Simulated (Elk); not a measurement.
**BP under changes of volume**

One of the cells (11.682 Å³/atom); the others are scaled copies at fixed shape and fractional positions:

```xyz
2
Lattice="0.0000 2.2690 2.2690 2.2690 0.0000 2.2690 2.2690 2.2690 0.0000" Properties=species:S:1:pos:R:3 pbc="T T T"
P     3.4035    3.4035    3.4035
B     0.0000    0.0000    0.0000
```

* Program: Elk 11.2.3 (patched build)
* Functional: PBEsol
* Potentials or basis: APW+lo converged
* rgkmax: 10
* k mesh: 10 × 10 × 10
* Occupations: fermi-dirac, width 0.05 eV
* Spin: no spin polarisation

```csv
volume (Å³/atom),energy over the lowest point (meV/atom),gap on the mesh (eV)
10.981,?,?
11.214,4.79,1.09
11.448,0.00,1.11
11.682,0.42,1.14
11.915,5.57,1.16
12.149,15.02,1.19
12.383,28.36,1.21
```

**Question.** What does the run at 10.981 Å³/atom give?

**Answer.** Energy over the lowest point 15.31 meV/atom; gap on the mesh 1.06 eV.

Worked out: A Birch-Murnaghan fit of order 3 (a polynomial in V^(-2/3)) to the other rows has its minimum at 11.54 Å³/atom with B0 = V·E''(V) = 170 GPa and B' = 3.9. It gives 15.31 meV/atom at 10.981 Å³/atom, against the run's 15.31. A straight line through the other rows of the gap, of slope 1.24 eV per unit of ln V, extrapolates to 1.06 eV, against the run's 1.06.

Energies are extrapolated to zero smearing.

Caveats: some core charge leaks from the spheres.

A mesh can miss the band edges.

Run times: 7 timed runs behind this (PBEsol equation of state; inputs of 2 atoms) took 3.5 to 4.3 min of wall time each (median 3.7 min), on 2 threads of Arm Neoverse V1. Launch command: `OMP_NUM_THREADS=2 elk`. The hosts were shared with other jobs, which can slow a run.
